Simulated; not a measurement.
## FeMoClO4: from the end of a run back to its start

The cell (14 atoms) is FeMoClO4 as an experimental structure (space group P4/nmm). Source: COD entry 1530888; the sample's temperature and pressure aren't taken into account, and it need not be the stable phase.

```xyz
14
Lattice="6.6849 0.0000 0.0000 0.0000 6.6849 0.0000 0.0000 0.0000 5.0887" Properties=species:S:1:pos:R:3 pbc="T T T"
Mo    0.0000    0.0000    0.0000
Mo    3.3424    3.3424    0.0000
O     3.3424    4.7516    1.0518
O     5.2757    0.0000    1.0518
O     3.3424    1.9333    1.0518
O     1.4092    0.0000    1.0518
O     0.0000    5.2757    4.0369
O     1.9333    3.3424    4.0369
O     0.0000    1.4092    4.0369
O     4.7516    3.3424    4.0369
Cl    3.3424    0.0000    3.6084
Cl    0.0000    3.3424    1.4803
Fe    3.3424    0.0000    1.3760
Fe    0.0000    3.3424    3.7127
```

Site labels below count the atoms in this order, from 1.

Method: development build ahead of 0.2.0, DFT, r2SCAN+U, PAW, plane waves, scalar-relativistic.

- Hubbard term (Dudarev form): U − J = 5.3 eV on Fe d, on Löwdin-orthonormalised all-electron atomic orbitals
- Plane-wave cutoff: 500 eV
- k-point mesh: 2×2×3 (Γ-centred)
- Occupations: Fermi–Dirac smearing, 0.05 eV
- Valence electrons: 122

The total moment includes the space between the atomic spheres.

A static U favours moments and orbital order; the result depends on U and need not be the measured state.

In a plain SCF nothing is tried after convergence. Default search: extra SCF cycles where an unstable direction or a doubtful shell filling shows. With a search on, the program may also reshape the start on open shells. Ends within 0.2 meV/atom and 0.1 μB count as one state.

One run gave this history:

```csv
iteration,Harris–Foulkes energy + 25628 (eV),largest residual (eV),M (μB),absolute moment (μB)
1,0.6475,6.13e+01,0.00,9.69
2,7.4836,5.87e+00,0.00,10.26
3,6.5029,1.76e+00,0.00,10.11
4,5.6029,9.58e-01,0.00,10.02
5,5.0717,5.42e-01,0.00,9.96
6,4.8957,3.16e-01,0.00,9.91
7,4.7981,1.77e-01,0.00,9.87
8,4.6745,3.45e-03,0.00,9.79
9,4.6728,1.91e-03,0.00,9.78
10,4.6708,3.47e-04,0.00,9.77
11,4.6712,1.34e-04,0.00,9.77
13,4.6710,4.24e-06,0.00,9.77
14,4.6710,3.49e-07,0.00,9.77
15,4.6710,1.19e-07,0.00,9.77
16,4.6710,7.62e-09,0.00,9.77
```

It ended antiferromagnetic, site moments Mo1 0.00, Mo2 0.00, Fe13 4.04, Fe14 -4.04 μB, total 0.00 μB per cell, a gap of 2.74 eV on the k-mesh.

Q: These set-ups ended in different states. Which one gave the run above?
A. opposed moments ++--, default search for lower states [Mo1 2.00, Mo2 2.00, Fe13 -4.00, Fe14 -4.00 μB]
B. a moment on one site alone, plain SCF [Fe13 4.00 μB]
C. parallel moments scaled by 0.03, plain SCF [Mo1 0.06, Mo2 0.06, Fe13 0.12, Fe14 0.12 μB]
D. opposed moments +-+-, plain SCF [Mo1 2.00, Mo2 -2.00, Fe13 4.00, Fe14 -4.00 μB]

A: D. The others ended as follows, with energies against this run: “parallel moments scaled by 0.03, plain SCF” ferromagnetic, +500 meV/atom; “opposed moments ++--, default search for lower states” ferromagnetic, +0.3 meV/atom; “a moment on one site alone, plain SCF” ferrimagnetic, +191 meV/atom.

Time and hardware: 4 timed runs behind this (inputs of 14 atoms) needed 16 to 29 s of wall time each, on 4 threads of Intel Xeon Platinum 8259CL (Skylake/Cascade Lake). Launch command: `dft run input.yaml --threads 4 --pin off --max-ram 9216MiB --backend cpu --events-out ev --progress --plain --runs-dir out`. The hosts were shared with other jobs.
